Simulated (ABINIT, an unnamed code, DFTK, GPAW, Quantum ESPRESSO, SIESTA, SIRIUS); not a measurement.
**TiAs: 7 runs at one level of theory**

```
CELL_PARAMETERS angstrom
3.68019 0.00000 0.00000
-1.84009 3.18714 0.00000
0.00000 0.00000 6.02367
ATOMIC_POSITIONS crystal
As 0.33333 0.66667 0.25000
As 0.66667 0.33333 0.75000
Ti 0.00000 0.00000 0.00000
Ti 0.00000 0.00000 0.50000
```

The cell is a database's computed one, not the measured one.

Alike in all runs: task single point; functional PBEsol; k mesh 8 × 8 × 5; occupations fermi-dirac, width 0.05 eV; no spin polarisation; no spin-orbit coupling. Pressure is positive in compression and, in plane waves, holds the error of the finite cutoff.

```csv
program and potentials,plane-wave cutoff (eV),notes,pressure (GPa)
"Quantum ESPRESSO, GBRV 1.5 PBEsol",612,8.5 valence electrons an atom on average,-3.16
"SIRIUS, PseudoDojo 0.4.1 PBEsol standard (scalar relativistic)",1152,13.5 valence electrons an atom on average,-3.51
"unnamed code, all-electron LAPW, scalar-relativistic",-,-,-3.52
"GPAW, PAW data sets generated for this functional",600,8.5 valence electrons an atom on average,-3.42
"SIESTA, files PseudoDojo sr-pbesol-0.4.1-standard, DZP (energy shift 0.003 Ry; two zetas on semicore shells)",-,atomic basis; 13.5 valence electrons an atom on average,-1.79
"ABINIT, PseudoDojo NC SR PBEsol v0.4.1 standard",1143,13.5 valence electrons an atom on average,-3.51
"DFTK, PseudoDojo SR PBEsol 0.4.1 standard (PBEsol)",1143,13.5 valence electrons an atom on average,-3.51
```

The pressure spans -3.52 (unnamed code, all-electron LAPW, scalar-relativistic) to -1.79 GPa (SIESTA, files PseudoDojo sr-pbesol-0.4.1-standard, DZP (energy shift 0.003 Ry; two zetas on semicore shells)), with all-electron results at -3.52. Rows in atomic bases carry the error of their basis and grid, which can be large.

Differences between rows come from potentials, basis sets and numerical settings, since the functional is the same but for its coding. Runs on potential files found faulty are left out.

All seven runs put this NiAs-type cell under tension, so PBEsol favours a smaller volume. The likely reason is that the cell was relaxed with a functional that binds less tightly, such as PBE; PBEsol's weaker gradient enhancement of exchange usually shortens bonds in dense solids.

The three plane-wave runs with PseudoDojo potentials give -3.51 GPa, against -3.52 GPa from all-electron LAPW, so the pseudopotential approximation itself costs almost nothing here. SIESTA uses potentials of the same family yet gives -1.79 GPa, which points to its atomic basis or grid rather than to the potentials. GBRV and GPAW both appear to leave the As 3d shell in the core, but GPAW stays closer to LAPW at -3.42 GPa. Freezing that shell therefore probably doesn't explain the whole GBRV deviation, to which potential construction and cutoff may both contribute.

A single scalar pressure doesn't show whether the contraction would fall mainly along the Ti chains on the c axis or within the basal plane.

Wall-clock times with 4 atoms in the input: PBEsol single point in the unnamed code, 12 s on 2 threads. Each time covers all that its run computed. The hosts were shared, so the times are rough. The unnamed code was a development build. The version of Quantum ESPRESSO was 7.5.
